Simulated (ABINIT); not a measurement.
Set up this calculation in ABINIT 10.8.3 (patched build), as the native input.

```
Task                                            : single point
Functional                                      : PBEsol
Potentials or basis                             : JTH PAW PBE v2.0
Cutoff                                          : 544 eV
k mesh                                          : 9 × 9 × 9
Occupations                                     : fermi-dirac, width 0.05 eV
Spin                                            : no spin polarisation
Fine-grid cutoff                                : 1088.46 eV
Exchange and correlation inside the PAW spheres : full angular mesh (pawxcdev 0, this build's default; the released program takes 1)
```

The system is TaP.

```
Ta P
1.0
    -1.66250    1.66250    5.70070
     1.66250   -1.66250    5.70070
     1.66250    1.66250   -5.70070
Ta P
2 2
Cartesian
  0.0000 0.0000 8.5463
  1.6625 0.0000 5.6960
  0.0000 0.0000 1.8974
  0.0000 1.6625 4.7477
```

The cell is a database's computed one.

The input as run:

run.abi

```
# Pseudopotentials
pp_dirpath "./"
pseudos "Ta.GGA_PBE-JTH.xml, P.GGA_PBE-JTH.xml"

# Structure
acell 3*1.0 Angstrom
rprim
    -1.6624996000     1.6624996000     5.7006965200
     1.6624996000    -1.6624996000     5.7006965200
     1.6624996000     1.6624996000    -5.7006965200
ntypat 2
znucl 73 15
natom 4
typat 1 1 2 2
xcart
     0.0000000000     0.0000000000    16.1501788304
     3.1416689263     0.0000000000    10.7638012592
     0.0000000000     0.0000000000     3.5855514660
     0.0000000000     3.1416689263     8.9719290372

# Plane-wave basis
ecut 20.0
pawecutdg 40.0

# k points
kptopt 1
ngkpt 9 9 9
nshiftk 1
shiftk 0.0 0.0 0.0

# Exchange and correlation
ixc -116133

# Bands and occupations
nband 22
occopt 3
tsmear 0.05 eV

# SCF cycle
nstep 100
tolvrs 1.0e-9

# Output
iomode 3
prtwf 0
prtden 0
prteig 0
prtebands 0
enunit 2
```

Potentials or basis: JTH PAW PBE v2.0.

Command:

```sh
$ abinit run.abi > log 2>&1
```

Results of the run:

* Pressure: -4.0 GPa
* Largest force: 0.007 eV/Å
* Band gap on the k mesh: none (metal or under the smearing width)
* Valence electrons inside the program's atomic spheres: Ta 10.63; P 1.62

Caveat: the PAW data sets were made with another functional, which shifts forces and pressure a little.

Wall time 2.9 min on 1 thread of INTEL(R) XEON(R) PLATINUM 8581C CPU @ 2.10GHz (Emerald Rapids), with other jobs on the host, peak memory 0.32 GiB.
